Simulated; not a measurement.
ZnH4Br2O2, one structure, two calculations

Cell: a Materials Project structure (computed, not necessarily an observed phase), atoms as given.

```cif
data_ZnH4Br2O2
_symmetry_space_group_name_H-M 'Immm'
_symmetry_Int_Tables_number 71
_cell_length_a 8.1719
_cell_length_b 10.1984
_cell_length_c 10.7112
_cell_angle_alpha 90.000
_cell_angle_beta 90.000
_cell_angle_gamma 90.000
loop_
_atom_site_label
_atom_site_type_symbol
_atom_site_symmetry_multiplicity
_atom_site_Wyckoff_symbol
_atom_site_fract_x
_atom_site_fract_y
_atom_site_fract_z
Zn1 Zn 4 j 0.5000 0.0000 0.3444
Zn3 Zn 2 a 0.0000 0.0000 0.0000
H4 H 16 o 0.2496 0.1630 0.9274
H12 H 8 l 0.0000 0.0797 0.7501
Br16 Br 4 f 0.2255 0.5000 0.0000
Br18 Br 8 l 0.5000 0.8109 0.2066
O22 O 8 n 0.1771 0.1529 0.0000
O26 O 4 i 0.0000 0.0000 0.8017
```

One atom of each set is listed; the run and its k-mesh use a cell of 27 atoms with edges of 8.45, 8.45, 8.45 Å.

First run. All values are calculated (DFT, PBE, plane waves and PAW, scalar-relativistic, 420 eV cutoff, Γ-centred 3×3×3 k-points, Fermi–Dirac smearing 0.02 eV), not measured.

| site | V_zz (10²¹ V/m²) | η |
| --- | --- | --- |
| Zn1 | 2.52 | 0.16 |
| Zn3 | 1.86 | 0.74 |
| H4 | 3.70 | 0.13 |
| H12 | 3.70 | 0.13 |
| Br16 | -27.9 | 0.16 |
| Br18 | 25.1 | 0.17 |
| O22 | -15.54 | 0.61 |
| O26 | -16.27 | 0.61 |

Second run. The same atoms and settings, except that the functional is r2SCAN and the cutoff is 500 eV.

(1) Given the first result, estimate the second.

Results:

(1) 

```json
{"site": "Zn1", "V_zz": "2.57", "η": "0.14", "change of V_zz": "+0.05"}
{"site": "Zn3", "V_zz": "1.77", "η": "0.66", "change of V_zz": "-0.09"}
{"site": "H4", "V_zz": "3.62", "η": "0.14", "change of V_zz": "-0.08"}
{"site": "H12", "V_zz": "3.61", "η": "0.14", "change of V_zz": "-0.09"}
{"site": "Br16", "V_zz": "-26.3", "η": "0.18", "change of V_zz": "+1.59"}
{"site": "Br18", "V_zz": "23.8", "η": "0.18", "change of V_zz": "-1.36"}
{"site": "O22", "V_zz": "-15.88", "η": "0.63", "change of V_zz": "-0.34"}
{"site": "O26", "V_zz": "-16.45", "η": "0.63", "change of V_zz": "-0.18"}
```

The largest change of V_zz is on Br16, from -27.9 to -26.3. In per cent, |V_zz| changes by -4 to +2 on Zn, -2 on H, -6 to -5 on Br, +1 to +2 on O (all sites that start above 0.5).

The lattice is static: at room temperature water may turn and average the couplings of its hydrogen.
For the second run: The largest force is 0.6 eV/Å, so the atoms aren't at the calculated equilibrium and relaxing them would move these values. With these PAW files V_zz is typically within 2 to 3 % of all-electron values, but misses above 10 % occur on Zn.

Cost: of two timed runs behind this (inputs of 27 atoms), the shorter needed 44 s of wall time and the longer 84 s, on one thread of Arm Neoverse V1. Launch command: `dft run input.yaml --threads 1 --pin off --max-ram 2560MiB --backend cpu --events-out ev --progress --plain --runs-dir out`. The hosts were shared, and the program was a development build.
